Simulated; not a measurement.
# GaP (P6_3mc): a series of runs

Runs on GaP. Level: PBEsol. Tasks: band structure.

Everything below comes from runs of the program. Logs are shortened: lines on timing, memory, paths and dates and some standing lists are left out, and cuts for length are marked.

**1. The crystal as given**

The structure is hexagonal, space group P6_3mc (No. 186). Conventional cell: a = 3.842 Å, b = 3.842 Å, c = 6.333 Å, α = 90.00°, β = 90.00°, γ = 120.00°. Around Ga (site symmetry 3m) lie 4 P at 2.36 to 2.37 Å. P (site symmetry 3m) has 4 Ga at 2.36 to 2.37 Å as nearest neighbours.

Measurements of this composition are mostly on another form, of space group No. 216.

**2. Band structure, PBEsol**

input.yaml reads:

```yaml
crystal:
  lattice:
    - [3.8417188846, 0.0, 0.0]
    - [-1.9208594423, 3.3270261483, 0.0]
    - [0.0, 0.0, 6.33293273]
  atoms:
    - { symbol: Ga, position: [0.3333333333, 0.6666666667, 5.449e-05] }
    - { symbol: Ga, position: [0.6666666667, 0.3333333333, 0.50005449] }
    - { symbol: P, position: [0.3333333333, 0.6666666667, 0.37394551] }
    - { symbol: P, position: [0.6666666667, 0.3333333333, 0.87394551] }
kpoints:
  mp_grid: { grid: [8, 8, 4] }
  band_path:
    path:
      - [0.0, 0.0, 0.0]
      - [0.5, 0.0, 0.0]
      - [0.3333333333, 0.3333333333, 0.0]
      - [0.0, 0.0, 0.0]
      - [0.0, 0.0, 0.5]
      - [0.5, 0.0, 0.5]
      - [0.3333333333, 0.3333333333, 0.5]
      - [0.0, 0.0, 0.5]
    npoints: 10
scf:
  occupations: { method: fermi_dirac, width: 0.05 }
hamiltonian:
  xc: pbesol
  pseudopotentials: { kind: all_electron, lapw: { basis_error: 0.002 } }
output:
  forces: true
  stress: true
  eigenvalues: true
```

Potentials or basis: all-electron LAPW, scalar-relativistic.

On the command line:

```bash
$ dft run input.yaml --threads 2 --pin off --max-ram 8192MiB --backend cpu --events-out ev --progress --plain --runs-dir out
```

The log of the run:

```text
Warning: RAYON_NUM_THREADS=2 ignored (pool sized by the plan → 2); use --threads N
LAPW: plane waves up to 8.175 Å⁻¹, error target 2.0e-3 eV per atom; small_component_spin mean_spin; P in spheres of 1.054 Å, 13 of its electrons in bands, Dirac shells []; Ga in spheres of 1.303 Å, 21 of its electrons in bands, Dirac shells [] (how accurate: hamiltonian.pseudopotentials.lapw.basis_error, Limitations)
Engine: dft, x86_64-unknown-linux-gnu
Pseudopotentials: kind: all_electron
Pseudopotential: Ga, LAPW, valence charge 21, lapw/all_electron/scalar/gaussian/Ga, Koelling and Harmon's equation, gaussian nucleus
Pseudopotential: P, LAPW, valence charge 13, lapw/all_electron/scalar/gaussian/P, Koelling and Harmon's equation, gaussian nucleus
Functional definition: PBEsol
  exchange = pbesol_x
  correlation = pbesol_c
Crystal: 4 atoms, lattice volume = 80.944 Å³
Basis set: ecut = 254.629187349445 eV, 725 PW (Γ), exchange–correlation at level 2
Bands: 41, of which v1, the nominal top of the filled ones, is band 34 counted from 1 (33 counted from 0)
Symmetry: 12 space group operations
Space group: P63mc (ITA 186), of the structure as read, at distance tolerance 4.3e-5 Å
k-points: 30 of 256 (time reversal used)
Non-local potential: Ga, projectors of the file, none
Non-local potential: P, projectors of the file, none
Initial density: superposition of atomic densities (chi_scale 0.1, normalization cell, long waves kept (reshape's long-wave potential 0.00 eV rms))
Initial wavefunctions: plane waves of lowest kinetic energy (no species holds an atomic orbital)
Functional: x = pbesol(κ = 0.804, μ = 0.12345679012345678), c = pbesol(β = 0.046)
iter 1 solved again at ethr=2.24e-3 eV; its pass at ethr=1.00e-1 eV (dr2=1.52e0 eV) is discarded
SCF iter   1: F=—  HF=-124308.952759 eV  |F-HF|=—  |Δ(HF+E_count)|=         —  Δρ=3.76e-2  dr2=1.53e0  ethr=2.24e-3  ⟨swp⟩=2.1  Hψ=8298  notcnv=0
preconditioner: auto → Resta (q_TF=auto, 2.650 Å⁻¹)  ε∞=3.9  [insulator: Δε(μ)=1.663 eV  Ē_g=14.583 eV  σ=0.050 eV  W_gap=1.00  n_scr=22 (ndim 8)  ℏωp=24.8 eV  f_vac=0.037  D(μ)=0.00/eV (n_scr^D=0)  ε∞_Penn≈3.9]
SCF iter   2: F=—  HF=-124308.505475 eV  |F-HF|=—  |Δ(HF+E_count)|=   4.47e-1  Δρ=2.01e-2  dr2=3.95e-1  ethr=2.24e-3  ⟨swp⟩=2.0  Hψ=3576  notcnv=0
SCF iter   3: F=—  HF=-124308.423170 eV  |F-HF|=—  |Δ(HF+E_count)|=   8.23e-2  Δρ=9.15e-3  dr2=9.18e-2  ethr=5.81e-4  ⟨swp⟩=2.0  Hψ=3575  notcnv=0
SCF iter   4: F=—  HF=-124308.384701 eV  |F-HF|=—  |Δ(HF+E_count)|=         —  Δρ=3.51e-3  dr2=1.68e-2  ethr=1.35e-4  ⟨swp⟩=2.0  Hψ=3572  notcnv=0
the basis was enlarged: its passes take 213.6 KiB over the memory plan, 2 of 2 planned eigensolver slots
iter 5 solved again at ethr=1.95e-6 eV; its pass at ethr=2.47e-5 eV (dr2=1.33e-3 eV) is discarded
SCF iter   5: F=—  HF=-124308.382060 eV  |F-HF|=—  |Δ(HF+E_count)|=   2.64e-3  Δρ=1.02e-3  dr2=1.32e-3  ethr=1.95e-6  ⟨swp⟩=2.0  Hψ=5883  notcnv=0
SCF iter   6: F=—  HF=-124308.382949 eV  |F-HF|=—  |Δ(HF+E_count)|=   8.90e-4  Δρ=2.60e-4  dr2=7.96e-5  ethr=1.95e-6  ⟨swp⟩=3.0  Hψ=3517  notcnv=0
SCF iter   7: F=—  HF=-124308.383037 eV  |F-HF|=—  |Δ(HF+E_count)|=   8.77e-5  Δρ=7.12e-5  dr2=5.50e-6  ethr=1.17e-7  ⟨swp⟩=3.0  Hψ=3604  notcnv=0
SCF iter   8: F=—  HF=-124308.383048 eV  |F-HF|=—  |Δ(HF+E_count)|=   1.05e-5  Δρ=1.20e-5  dr2=1.24e-7  ethr=8.10e-9  ⟨swp⟩=3.0  Hψ=3604  notcnv=0
SCF iter   9: F=-124308.383048 eV  HF=-124308.383048 eV  |F-HF|=8.95e-9  |Δ(HF+E_count)|=   2.23e-7  Δρ=3.36e-6  dr2=1.20e-8  ethr=1.83e-10  ⟨swp⟩=3.0  Hψ=3586  notcnv=0
SCF 1 converged in 9 iterations: F = -124308.383048 eV  dr2 = 1.20e-8
NSCF: frozen V_eff on 71 k-points
SCF converged after 9 iterations
Free energy (F): -124308.383048 eV
Harris-Foulkes:  -124308.383048 eV  (|F-HF|=8.95e-9)
Internal energy: -124308.383048 eV  (E = F + TS)
E sigma→0 (E₀):  -124308.383048 eV
Entropy (-TS):   -0.000000 eV (-0.000 meV/atom)
Fermi energy:    9.190760 eV
--- Per-component energies (eV) ---
  E_band       = -3583.857037
  E_kinetic    = 126437.327444
  E_xc         = -5269.714782
  E_electrostatic = -245475.995709  (all electrons and nuclei)
  E_smearing   = -0.000000  (= −TS)
  E_closure    = 0.000000  (closes the sum)
  E_atoms      = -124288.620124  (free atoms, spherical and without spin; not in F)
  Σ components = -124308.383048   (vs F -124308.383048, Δ=0.00e0)
  Basis errors (estimates in eV, not in F): energy 8.6e-4 per atom: plane waves 7.9e-4 (4.8e-4 summed), levels above the bands 1.7e-48, relativity 1.5e-8, radial functions 7.2e-5, core shells 4.7e-11; eigenvalues (radial functions only) 1.5e-5; not estimated: angular momenta, meshes, grids; target (lapw.basis_error) 2.0e-3; muffin-tin radii P 1.054 Å, Ga 1.303 Å
--- Forces (eV/Å), atoms counted from 1 ---
  atom   1  Ga    -0.00000000     0.00000000    -0.00227623
  atom   2  Ga     0.00000000    -0.00000000    -0.00227623
  atom   3  P     -0.00000000     0.00000000     0.00227200
  atom   4  P      0.00000000    -0.00000000     0.00227200
  max |Σ_I F_I| component: 8.46e-6 eV/Å
--- Stress (GPa, compression-positive) ---
       -0.568664       0.000000      -0.000000
        0.000000      -0.568664      -0.000000
        0.000000       0.000000      -0.610732
  P = ⅓ Tr σ = -0.5827 GPa (-5.827 kbar)
--- Band table (eV; the first three rows and the last of 30) ---
  k-point 0: bands = ["-158.9438", "-158.9438", "-134.5483", "-134.5483", "-109.6830", "-109.6829", "-109.6784", "-109.6784", "-109.6784", "-109.6784", "-85.4511", "-85.4510", "-85.4501", "-85.4501", "-85.4501", "-85.4501", "-6.1865", "-6.1035", "-6.0987", "-6.0987", "-6.0843", "-6.0843", "-6.0135", "-6.0135", "-5.9929", "-5.9929", "-4.0887", "-2.0143", "1.7344", "7.2896", "7.2896", "8.3595", "8.5457", "8.5457", "9.8206", "10.3066", "12.1243", "12.1243", "12.5033", "14.0016", "14.0016"]
  k-point 1: bands = ["-158.9438", "-158.9438", "-134.5483", "-134.5483", "-109.6830", "-109.6829", "-109.6784", "-109.6784", "-109.6784", "-109.6784", "-85.4511", "-85.4510", "-85.4501", "-85.4501", "-85.4501", "-85.4501", "-6.1751", "-6.1166", "-6.0971", "-6.0971", "-6.0869", "-6.0869", "-6.0100", "-6.0100", "-5.9955", "-5.9955", "-3.8873", "-2.5101", "2.6014", "6.7174", "7.4375", "7.4375", "8.3118", "8.3118", "10.0231", "11.1811", "12.3366", "12.3366", "12.7057", "13.6057", "13.6057"]
  k-point 2: bands = ["-158.9438", "-158.9438", "-134.5483", "-134.5483", "-109.6829", "-109.6829", "-109.6784", "-109.6784", "-109.6784", "-109.6784", "-85.4511", "-85.4511", "-85.4501", "-85.4501", "-85.4501", "-85.4501", "-6.1467", "-6.1467", "-6.0925", "-6.0925", "-6.0925", "-6.0925", "-6.0023", "-6.0023", "-6.0023", "-6.0023", "-3.3141", "-3.3141", "4.4855", "4.4855", "7.8344", "7.8344", "7.8344", "7.8344", "10.6005", "10.6005", "12.8932", "12.8932", "12.8932", "12.8932", "14.6893"]
  k-point 29: bands = ["-158.9438", "-158.9438", "-134.5483", "-134.5483", "-109.6829", "-109.6829", "-109.6784", "-109.6784", "-109.6784", "-109.6784", "-85.4510", "-85.4510", "-85.4501", "-85.4501", "-85.4501", "-85.4501", "-6.1977", "-6.1977", "-6.0641", "-6.0641", "-6.0608", "-6.0608", "-6.0104", "-6.0104", "-6.0014", "-6.0014", "-1.3321", "-1.3321", "1.8233", "1.8233", "4.7107", "4.7107", "6.7434", "6.7434", "10.9054", "10.9054", "13.3089", "13.3089", "14.1601", "14.1601", "16.4850"]
```

It took 53 s on 2 threads of Intel Xeon at 2.50GHz (Skylake/Cascade Lake), shared host; peak memory 0.41 GiB.

Results:

```
Free energy             : -124308.3830 eV
Pressure                : -0.6 GPa
Band gap on the k mesh  : 1.27 eV, direct
Band gap along the path : 1.27 eV, direct
```

Forces in eV/Å, atoms in the order of the input:
```
Ga   0.000  0.000 -0.002
Ga   0.000  0.000 -0.002
P    0.000  0.000  0.002
P    0.000  0.000  0.002
```

Levels at the corners of the path, in eV from the valence-band top:
| point | band 32 | band 33 | band 34 | band 35 | band 36 | band 37 |
| --- | --- | --- | --- | --- | --- | --- |
| Γ | -0.19 | 0.00 | 0.00 | 1.27 | 1.76 | 3.58 |
| M | -2.78 | -2.52 | -1.22 | 1.41 | 2.79 | 3.70 |
| K | -3.17 | -3.17 | -2.92 | 2.07 | 4.95 | 4.95 |
| Γ | -0.19 | 0.00 | 0.00 | 1.27 | 1.76 | 3.58 |
| A | -0.71 | -0.71 | -0.71 | 2.05 | 2.05 | 4.35 |
| L | -2.21 | -2.13 | -2.13 | 1.58 | 1.58 | 2.93 |
| H | -4.02 | -1.76 | -1.76 | 2.39 | 2.39 | 4.69 |
| A | -0.71 | -0.71 | -0.71 | 2.05 | 2.05 | 4.35 |

**3. Band structure, PBEsol**

Changes to input.yaml since step 2:

```diff
@@ -27,3 +27,6 @@
   xc: pbesol
-  pseudopotentials: { kind: all_electron, lapw: { basis_error: 0.002 } }
+  pseudopotentials:
+    kind: all_electron
+    lapw: { basis_error: 0.002 }
+    relativity: none
 output:
```

Potentials or basis: all-electron LAPW, non-relativistic.

On the command line:

```bash
$ dft run input.yaml --threads 2 --pin off --max-ram 8192MiB --backend cpu --events-out ev --progress --plain --runs-dir out
```

Run time: 52 s. Hardware: 2 threads of Intel Xeon at 2.50GHz (Skylake/Cascade Lake), shared host; peak memory 0.41 GiB.

Results (log left out):

```
Free energy             : -123210.6362 eV
Pressure                : 0.2 GPa
Band gap on the k mesh  : 1.48 eV, direct
Band gap along the path : 1.48 eV, direct
```

Forces in eV/Å, atoms in the order of the input:
```
Ga   0.000  0.000  0.002
Ga   0.000  0.000  0.002
P    0.000  0.000 -0.002
P    0.000  0.000 -0.002
```

Levels at the corners of the path, in eV from the valence-band top:
| point | band 30 | band 31 | band 32 | band 33 | band 34 | band 35 | band 36 | band 37 | band 38 | band 39 |
| --- | --- | --- | --- | --- | --- | --- | --- | --- | --- | --- |
| Γ | -1.25 | -1.25 | -0.19 | 0.00 | 0.00 | 1.48 | 2.07 | 3.60 | 3.60 | 3.99 |
| M | -5.56 | -4.23 | -2.76 | -2.51 | -1.21 | 1.48 | 2.95 | 3.69 | 4.55 | 5.81 |
| K | -5.96 | -4.75 | -3.16 | -3.16 | -2.91 | 2.05 | 5.12 | 5.12 | 6.65 | 6.79 |
| Γ | -1.25 | -1.25 | -0.19 | 0.00 | 0.00 | 1.48 | 2.07 | 3.60 | 3.60 | 3.99 |
| A | -3.96 | -0.71 | -0.71 | -0.71 | -0.71 | 2.25 | 2.25 | 4.36 | 4.36 | 4.36 |
| L | -6.62 | -2.18 | -2.18 | -2.12 | -2.12 | 1.70 | 1.70 | 2.96 | 2.96 | 6.87 |
| H | -6.56 | -4.02 | -4.02 | -1.75 | -1.75 | 2.51 | 2.51 | 4.67 | 4.67 | 6.37 |
| A | -3.96 | -0.71 | -0.71 | -0.71 | -0.71 | 2.25 | 2.25 | 4.36 | 4.36 | 4.36 |

Caveat: relativity is left out, which matters for the heavier elements.

**4. Band structure, PBEsol**

Changes to input.yaml since step 3:

```diff
@@ -27,6 +27,3 @@
   xc: pbesol
-  pseudopotentials:
-    kind: all_electron
-    lapw: { basis_error: 0.002 }
-    relativity: none
+  pseudopotentials: { kind: all_electron, datasets: crystal }
 output:
@@ -35 +32,3 @@
   eigenvalues: true
+  elf: true
+  volumetric_format: npy
```

Potentials or basis: all-electron PAW datasets made for the crystal.

On the command line:

```bash
$ dft run input.yaml --threads 2 --pin off --max-ram 8192MiB --backend cpu --events-out ev --progress --plain --runs-dir out
```

Run time: 39 s. Hardware: 2 threads of Intel Xeon at 2.50GHz (Skylake/Cascade Lake), shared host; peak memory 0.62 GiB.

It converged, with:

| Property | Result |
| --- | --- |
| Free energy | -124308.3861 eV |
| Pressure | -0.6 GPa |
| Band gap on the k mesh | 1.27 eV, direct |
| Band gap along the path | 1.28 eV, direct |

Forces in eV/Å, atoms in the order of the input:
```
Ga   0.000  0.000 -0.002
Ga   0.000  0.000 -0.002
P    0.000  0.000  0.002
P    0.000  0.000  0.002
```

Levels at the corners of the path, in eV from the valence-band top:
```csv
point,band 14,band 15,band 16,band 17,band 18,band 19,band 20,band 21,band 22
Γ,-1.26,-1.26,-0.19,0.00,0.00,1.28,1.76,3.58,3.58
M,-5.72,-4.26,-2.78,-2.52,-1.22,1.41,2.79,3.70,4.55
K,-6.17,-4.75,-3.17,-3.17,-2.92,2.07,4.95,4.95,6.69
Γ,-1.26,-1.26,-0.19,0.00,0.00,1.28,1.76,3.58,3.58
A,-4.06,-0.71,-0.71,-0.71,-0.71,2.05,2.05,4.35,4.35
L,-6.77,-2.21,-2.21,-2.13,-2.13,1.58,1.58,2.93,2.93
H,-6.75,-4.02,-4.02,-1.76,-1.76,2.39,2.39,4.69,4.69
A,-4.06,-0.71,-0.71,-0.71,-0.71,2.05,2.05,4.35,4.35
```

A hybrid or GW would open this gap; PBEsol tends to underestimate it.

**5. Band structure, PBEsol**

Changes to input.yaml since step 4:

```diff
@@ -27,3 +27,6 @@
   xc: pbesol
-  pseudopotentials: { kind: all_electron, datasets: crystal }
+  pseudopotentials:
+    kind: all_electron
+    lapw: { basis_error: 0.002 }
+    dirac_shells: { Ga: ["3p"], P: ["2p"] }
 output:
@@ -32,3 +35 @@
   eigenvalues: true
-  elf: true
-  volumetric_format: npy
```

Potentials or basis: all-electron LAPW, inner shells corrected to Dirac's equation.

On the command line:

```bash
$ dft run input.yaml --threads 2 --pin off --max-ram 8192MiB --backend cpu --events-out ev --progress --plain --runs-dir out
```

It took 51 s on 2 threads of Intel Xeon at 2.50GHz (Skylake/Cascade Lake), shared host; peak memory 0.41 GiB.

The run converged. Its results:

* Free energy: -124312.7983 eV
* Pressure: -0.6 GPa
* Band gap on the k mesh: 1.27 eV, direct
* Band gap along the path: 1.27 eV, direct

Forces in eV/Å, atoms in the order of the input:
```
Ga   0.000  0.000 -0.002
Ga   0.000  0.000 -0.002
P    0.000  0.000  0.002
P    0.000  0.000  0.002
```

Levels at the corners of the path, in eV from the valence-band top:
```csv
point,band 31,band 32,band 33,band 34,band 35,band 36,band 37,band 38
Γ,-1.26,-0.19,0.00,0.00,1.27,1.76,3.58,3.58
M,-4.26,-2.78,-2.52,-1.22,1.41,2.79,3.70,4.55
K,-4.75,-3.17,-3.17,-2.92,2.07,4.95,4.95,6.69
Γ,-1.26,-0.19,0.00,0.00,1.27,1.76,3.58,3.58
A,-0.71,-0.71,-0.71,-0.71,2.05,2.05,4.35,4.35
L,-2.21,-2.21,-2.13,-2.13,1.58,1.58,2.93,2.93
H,-4.02,-4.02,-1.76,-1.76,2.39,2.39,4.69,4.69
A,-0.71,-0.71,-0.71,-0.71,2.05,2.05,4.35,4.35
```

**6. Overview**

| potentials or basis | cutoff (eV) | basis error allowed | gap on the mesh (eV) | pressure (GPa) |
| --- | --- | --- | --- | --- |
| all-electron LAPW, scalar-relativistic | 255 | 0.002 eV/atom | 1.27 | -0.6 |
| all-electron LAPW, non-relativistic | 255 | 0.002 eV/atom | 1.48 | 0.2 |
| all-electron PAW datasets made for the crystal | 240 | - | 1.27 | -0.6 |
| all-electron LAPW, inner shells corrected to Dirac's equation | 255 | 0.002 eV/atom | 1.27 | -0.6 |

Alike in all rows: task band structure; level PBEsol; no spin polarisation; cell as given; k mesh 8 × 8 × 4; smearing fermi-dirac 0.05 eV.

Caveats: relativity is left out, which matters for the heavier elements (some runs).

Compare energies only between runs with the same functional and basis.
